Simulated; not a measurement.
## CSO under changes of volume

One of the cells (26.051 Å³/atom); the others are scaled copies at fixed shape and fractional positions:

```
S O C
1.0
     2.60072   -3.62786    0.00000
     2.60072    3.62786    0.00000
    -0.93099    0.00000    4.14162
S O C
1 1 1
Direct
  0.31168 0.31168 0.99850
  0.78374 0.78374 0.43643
  0.58039 0.58039 0.24835
```

The cell comes from a database or a generator and needn't be the stable form of this composition.

* Program: an electronic-structure code
* Functional: LDA
* Potentials or basis: all-electron LAPW, scalar-relativistic
* Cutoff: 790 eV (chosen from the basis error)
* Basis error allowed: 0.002 eV/atom
* k mesh: 7 × 7 × 7
* Occupations: fermi-dirac, width 0.05 eV
* Spin: no spin polarisation

| volume (Å³/atom) | energy over the lowest point (meV/atom) | pressure (GPa) | gap on the mesh (eV) | largest force (eV/Å) |
| --- | --- | --- | --- | --- |
| 24.488 | 3.47 | 1.8 | 4.91 | 1.597 |
| 25.009 | 0.00 | 0.3 | 4.87 | 0.958 |
| 25.530 | 1.11 | -1.0 | 4.83 | 0.989 |
| 26.051 | 6.35 | -2.2 | 4.78 | 1.404 |
| 26.572 | 15.35 | -3.3 | 4.74 | 2.130 |
| 27.093 | ? | ? | ? | ? |
| 27.614 | 43.17 | -5.2 | 4.65 | 3.445 |

What does the run at 27.093 Å³/atom give?

Energy over the lowest point 27.73 meV/atom; pressure -4.3 GPa; gap on the mesh 4.69 eV; largest force 2.810 eV/Å.

Worked out: A Birch-Murnaghan fit of order 3 (a polynomial in V^(-2/3)) to the other rows has its minimum at 25.14 Å³/atom with B0 = V·E''(V) = 66 GPa and B' = 3.9 at fixed shape and positions, which overstates the stiffness. It gives 27.73 meV/atom at 27.093 Å³/atom, against the run's 27.73, and -dE/dV = -4.3 GPa, against -4.3. A straight line through the other rows of the gap, of slope -2.18 eV per unit of ln V, gives 4.70 eV, against the run's 4.69.

Energies are extrapolated to zero smearing.

Caveats: an odd mesh through Γ misses points on the zone boundary, where band edges often lie; forces of over 1 eV/Å show positions far from the minimum, so gaps and moduli don't describe the material at rest (some runs).

Cost: 7 timed runs behind this (LDA single point; inputs of 3 atoms) needed 2.3 to 2.5 min of wall time each (median 2.4 min), on 2 threads of Arm Neoverse V2. Launch command: `dft run input.yaml --threads 2 --pin off --max-ram 8192MiB --backend cpu --events-out ev --progress --plain --runs-dir out`. The hosts were shared, so the times are rough. The program was a development build.
